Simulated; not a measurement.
## MgSi under changes of volume

One of the cells (17.707 Å³/atom); the others are scaled copies at fixed shape and fractional positions:

```
CELL_PARAMETERS angstrom
5.33040 -1.48281 0.00000
5.33040 1.48281 0.00000
-1.65271 0.00000 4.48063
ATOMIC_POSITIONS crystal
Si 0.34752 0.34752 0.15837
Si 0.65248 0.65248 0.84163
Mg 0.10579 0.10579 0.31405
Mg 0.89421 0.89421 0.68595
```

The cell comes from a database or a generator and needn't be the stable form of this composition.

```yaml
Program: an electronic-structure code
Functional: PBEsol
Potentials_or_basis: all-electron LAPW, scalar-relativistic
Cutoff: 165 eV (chosen from the basis error)
Basis_error_allowed: 0.001 eV/atom
k_mesh: 9 × 9 × 6
Occupations: fermi-dirac, width 0.05 eV
Spin: no spin polarisation
```

```csv
volume (Å³/atom),energy over the lowest point (meV/atom),pressure (GPa),largest force (eV/Å)
16.645,8.27,3.5,0.040
16.999,2.40,1.9,0.090
17.353,0.00,0.4,0.135
17.707,0.72,-1.0,0.177
18.062,?,?,?
18.416,10.30,-3.3,0.250
18.770,18.63,-4.2,0.281
```

Task: What does the run at 18.062 Å³/atom give?

Result: Energy over the lowest point 4.24 meV/atom; pressure -2.2 GPa; largest force 0.215 eV/Å.

Worked out: A Birch-Murnaghan fit of order 3 (a polynomial in V^(-2/3)) to the other rows has its minimum at 17.44 Å³/atom with B0 = V·E''(V) = 68 GPa and B' = 4.2 at fixed shape and positions, which overstates the stiffness. It gives 4.25 meV/atom at 18.062 Å³/atom, against the run's 4.24, and -dE/dV = -2.2 GPa, against -2.2.

Energies are extrapolated to zero smearing.

Run times: 7 timed runs behind this (PBEsol single point; inputs of 4 atoms) took 14 to 16 s of wall time each (median 16 s), on 2 threads of Arm Neoverse V2. Launch command: `dft run input.yaml --threads 2 --pin off --max-ram 8192MiB --backend cpu --events-out ev --progress --plain --runs-dir out`. The hosts were shared, so the times are rough. The program was a development build.
